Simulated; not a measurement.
# An input for Cu

We look at Cu: an experimental structure (space group Fm-3m), with 1 atom per cell. Source: COD entry 4313211; the sample's temperature and pressure aren't taken into account, and it need not be the stable phase.

All numbers below come from DFT, PBE, PAW, plane waves, scalar-relativistic (development build ahead of 0.2.0).

```yaml
crystal:
  lattice:
    - [0.0, 1.79665, 1.79665]
    - [1.79665, 0.0, 1.79665]
    - [1.79665, 1.79665, 0.0]
  atoms:
    - { symbol: Cu, position: [0.0, 0.0, 0.0] }
hamiltonian:
  xc: pbe
  pseudopotentials: { kind: paw }
basis:
  ecutwfc: 420
kpoints:
  mp_grid: { grid: [14, 14, 14] }
scf:
  occupations: { method: fermi_dirac, width: 0.1 }
  lower_state_search: "off"
  algorithm: density_mixing
  max_iter: 70
  mixing: { algorithm: anderson, ndim: 8, beta: 1.5 }
output:
  forces: true
  stress: true
```

Command:
```sh
dft run input.yaml --threads 2 --pin off --max-ram 5120MiB --backend cpu --events-out ev --progress --plain --runs-dir out
```

Machine: 2 threads of Arm Neoverse V2, with other jobs on the host.

Task: Does the program run this input?

Result: No, it refuses it: invalid value for `scf.mixing.beta`: must be finite and in (0, 1]; got 1.5

Task: What has to change?

Result: The setting at fault is “Anderson, β 1.5, history 8”: with the default settings (MSR1 mixing, preconditioner none) the same cell converges in 6 iterations, with no gap on the k-mesh. Changes that cure it: β lowered to 0.375 (5 iterations).
